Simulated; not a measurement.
Two runs on HCl

The geometry is COD entry 9016437, unchecked; take it as a test cell.

First run: DFT, PBE, all-electron LAPW, scalar-relativistic.

Command: `dft run input.yaml --threads 1 --pin off --max-ram 3072MiB --backend cpu --events-out ev --progress --plain --runs-dir out` The run took 3.2 min on 1 thread of Arm Neoverse V1, on a shared host.

```yaml
crystal:
  lattice:
    - [2.9125, -2.5265, 0.0]
    - [2.9125, 2.5265, 0.0]
    - [0.0, 0.0, 5.373]
  atoms:
    - { symbol: H, position: [0.919, 0.081, 0.83] }
    - { symbol: H, position: [0.081, 0.919, 0.33] }
    - { symbol: Cl, position: [0.75, 0.25, 0.0] }
    - { symbol: Cl, position: [0.25, 0.75, 0.5] }
kpoints:
  mp_grid: { grid: [8, 8, 6] }
  band_path:
    path:
      - [0.0, 0.0, 0.0]
      - [0.5, 0.5, 0.0]
      - [0.5618748992, 0.4381251008, 0.0]
      - [0.4381251008, -0.4381251008, 0.0]
      - [0.0, 0.0, 0.0]
      - [0.0, 0.0, -0.5]
      - [0.4381251008, -0.4381251008, -0.5]
      - [0.5618748992, 0.4381251008, -0.5]
      - [0.5, 0.5, -0.5]
    npoints: 14
scf:
  occupations: { method: fermi_dirac, width: 0.01 }
hamiltonian:
  xc: pbe
  pseudopotentials: { kind: all_electron, lapw: { basis_error: 0.001 } }
output:
  forces: true
  stress: true
  eigenvalues: true
  fatbands: true
  populations: true
  dos: { projected: true, de: 0.2, e_range: [-14, 8] }
```

Result: converged; pressure 3.63 GPa; largest force 1.706 eV/Å; gap on the k mesh 5.84 eV; 7 SCF iterations.

The input is then changed:

```diff
@@ -10,5 +10,5 @@
     - { symbol: Cl, position: [0.25, 0.75, 0.5] }
 kpoints:
-  mp_grid: { grid: [8, 8, 6] }
+  mp_grid: { grid: [8, 8, 6], shift: [0.5, 0.5, 0.5] }
   band_path:
     path:
@@ -24,5 +24,5 @@
     npoints: 14
 scf:
-  occupations: { method: fermi_dirac, width: 0.01 }
+  occupations: { method: tetrahedron_uncorrected }
 hamiltonian:
   xc: pbe
@@ -32,6 +32,4 @@
   stress: true
   eigenvalues: true
-  fatbands: true
   populations: true
-  dos: { projected: true, de: 0.2, e_range: [-14, 8] }
```

(1) Predict the outcome of the changed run.

Results:

(1) It converged; energy at zero smearing 0.0 meV/atom from the first run; pressure 3.63 GPa; largest force 1.706 eV/Å; gap on the k mesh 6.06 eV (the mesh can miss the band edges); 7 SCF iterations.
